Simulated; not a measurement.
Space group Pm-3m (No. 221). a = 4.373 Å, b = 4.373 Å, c = 4.373 Å, α = 90.00°, β = 90.00°, γ = 90.00°
```csv
atom,site,symmetry,x,y,z
Cs,1b,m-3m,0.5000,0.5000,0.5000
Au,1a,m-3m,0.0000,0.0000,0.0000
```

Equation of state of this CsAu structure (not necessarily the ground state), with shape and atoms relaxed at each volume where symmetry leaves them free. Theory: DFT PBE, scalar-relativistic, plane waves, PAW.

Settings: cutoff 420 eV, Γ-centred mesh 6×6×6 on the computed 2-atom cell, Gaussian smearing of 0.02 eV; no spin polarisation.

| V (Å³/atom) | E − E(largest V) (meV/atom) | P (GPa) | gap on mesh (eV) |
| --- | --- | --- | --- |
| 36.792 | 13.75 | 1.79 | 0.90 |
| 38.046 | 2.03 | 1.22 | 0.95 |
| 39.301 | -5.56 | 0.74 | 1.00 |
| 40.555 | -9.73 | 0.34 | 1.04 |
| 41.809 | -11.02 | 0.00 | 1.08 |
| 43.064 | -9.91 | -0.28 | 1.12 |
| 44.318 | -6.78 | -0.52 | 1.16 |
| 45.990 | 0.00 | -0.77 | 1.21 |

Problem. Fit a third-order Birch–Murnaghan equation to E(V).

Solution. V0 = 41.82 Å³/atom, B0 = 10 GPa, B0' = 4.9.

Spin-orbit coupling is left out, which matters for the bands of heavy elements.

Wall time of the runs with 2 atoms in the input, where recorded: PBE single point (7 runs), 3.7 to 5.4 s each; PBE cell relaxation, 8.9 s. They ran on one thread of Intel Xeon at 2.5 GHz (Skylake/Cascade Lake). This isn't a like-for-like benchmark. The hosts were shared, and the program was a development build.
